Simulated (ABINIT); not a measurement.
Runs of ABINIT 10.8.3 (patched build) on Li2O. Symmetry: Fm-3m, No. 225, cubic system. Conventional cell: a = 4.654 Å, b = 4.654 Å, c = 4.654 Å, α = 90.00°, β = 90.00°, γ = 90.00°. Around O (site symmetry m-3m) lie 8 Li at 2.02 Å. Li (site symmetry -43m) is surrounded by 4 O at 2.02 Å. The cell comes from a database or a generator and needn't be the stable form of this composition.

| task | level | potentials or basis | k mesh | cutoff (eV) | smearing | most SCF steps | fine-grid cutoff | gap on the mesh (eV) | V0 of scaled cells (Å³/atom) | B0 (GPa) |
| --- | --- | --- | --- | --- | --- | --- | --- | --- | --- | --- |
| single point | PBE0 | PseudoDojo NC SR PBE v0.4.1 standard | 6 × 6 × 6 | 952 | fixed | 60 | - | (a) | - | - |
| single point | PBE | PseudoDojo NC SR PBE v0.4.1 standard | 6 × 6 × 6 | 952 | fixed | - | - | 4.96 | - | - |
| equation of state | r2SCAN | unnamed-code PAW PBE default generated set, frozen core | 8 × 8 × 8 | 517 | fermi-dirac 0.05 eV | - | 1034.03 eV | - | 7.97 | 87 |
| equation of state | r2SCAN | JTH PAW PBE v2.0 | 8 × 8 × 8 | 762 | fermi-dirac 0.05 eV | - | 1360.57 eV | - | (b) | 88 |

Alike in all rows: no spin polarisation; cell as given.

Estimate the missing entries.

(a) 7.25; (b) 8.03.

Caveats: pressures at fixed basis lie under the slope of the energies (some runs); the PAW data sets were made with another functional, which shifts forces and pressure a little (some runs); the potentials were made for another functional, which shifts forces and pressure (some runs); the atomic spheres overlap (some runs).

A k mesh can miss the band edges.

Wall times with 3 atoms in the input: PBE single point, 2 s on 8 MPI ranks; r2SCAN equation of state (2 runs), 80 s to 2.6 min each on 4 MPI ranks; PBE0 single point, 10 min on 8 MPI ranks. They ran on Arm Neoverse V2. Launch command of the longest: `mpirun --bind-to none -np 8 abinit run.abi > log 2>&1`. Each time covers all that its run computed. The hosts were shared with other jobs, which can slow a run.
